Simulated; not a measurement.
# KYS2: ab initio molecular dynamics

One table from this session's results is given with a row withheld; the runs are named, their logs left out.

Computed with an electronic-structure code (DFT PBE, scalar-relativistic, plane waves, PAW, unless a step's input says otherwise).

## The structure to begin with

The structure is trigonal, space group R-3m (No. 166). The conventional cell has a = 4.022 Å, b = 4.022 Å, c = 21.884 Å, α = 90.00°, β = 90.00°, γ = 120.00°. Around K (site symmetry -3m) lie 6 S at 3.17 Å. Y (site symmetry -3m) is surrounded by 6 S at 2.76 Å. S (site symmetry 3m) is surrounded by 3 Y at 2.76 Å and 3 K at 3.17 Å.

Structure file:

```xyz
4
Lattice="2.0108 1.1609 7.2947 -2.0108 1.1609 7.2947 0.0000 -2.3219 7.2947" Properties=species:S:1:pos:R:3 pbc="T T T"
K     0.0000    0.0000    0.0000
Y     0.0000    0.0000   10.9420
S     0.0000    0.0000    5.1305
S     0.0000    0.0000   16.7535
```

The structure comes from the Crystallography Open Database.

Set-up of the first run:

File input.yaml:

```yaml
crystal:
  lattice:
    - [2.0108004841, 1.1609362008, 7.29467]
    - [-2.0108004841, 1.1609362008, 7.29467]
    - [0.0, -2.3218724016, 7.29467]
  atoms:
    - { symbol: K, position: [0.0, 0.0, 0.0] }
    - { symbol: "Y", position: [0.5, 0.5, 0.5] }
    - { symbol: S, position: [0.23444, 0.23444, 0.23444] }
    - { symbol: S, position: [0.76556, 0.76556, 0.76556] }
basis:
  ecutwfc: 420
kpoints:
  mp_grid: { grid: [6, 6, 6] }
hamiltonian:
  xc: pbe
scf:
  occupations: { method: gaussian, width: 0.1 }
output:
  forces: true
  stress: true
  eigenvalues: true
```

Started as:

```sh
dft run input.yaml --threads 4 --pin off --max-ram 5120MiB --backend cpu --events-out ev --progress --plain --runs-dir out
```

Steps of the session up to this table: Quick check of gap, pressure and forces; Reference: the perfect supercell; Molecular dynamics, 1200 K.

One of the session's tables, all rows but one given; the rest of the session is left out.

It belongs to the step «The trajectory in numbers». Pair distribution functions g(r) over the second half, up to half the cell's height:

| r (Å) | K-S |
| --- | --- |
| 2.35 | 0.0 |
| 2.45 | 0.0 |
| 2.55 | 0.0 |
| 2.65 | 0.0 |
| 2.75 | 2.0 |
| 2.85 | 0.7 |
| 2.95 | 2.0 |
| 3.05 | 2.4 |
| 3.15 | ? |
| 3.25 | 5.7 |

**Question.** Estimate the row for r (Å) = 3.15.

Worked estimate for «K-S». A straight line through the neighbours (3.05, 2.4) and (3.25, 5.7) gives 2.4 + (5.7 − 2.4) × (3.15 − 3.05) / (3.25 − 3.05) = 4.0; a parabola fitted to 3 rows on both sides gives 3.6.

The run gave: K-S: 3.1. In «K-S» the line misses by +0.9 and the parabola by +0.5.

To keep in mind: Runs this short are not equilibrated, so the means are rough. Warnings in the runs' records: stress scf threshold loose, symmetry auto disabled.

Wall times, where recorded: PBE single point (2 runs, 4 to 16 atoms), 1 to 2.7 s each; PBE dynamics run (16 atoms), 1.8 min. They ran on 4 threads of Arm Neoverse V2. Each time covers all that its run computed. The hosts were shared, so the times are rough. The program was a development build.
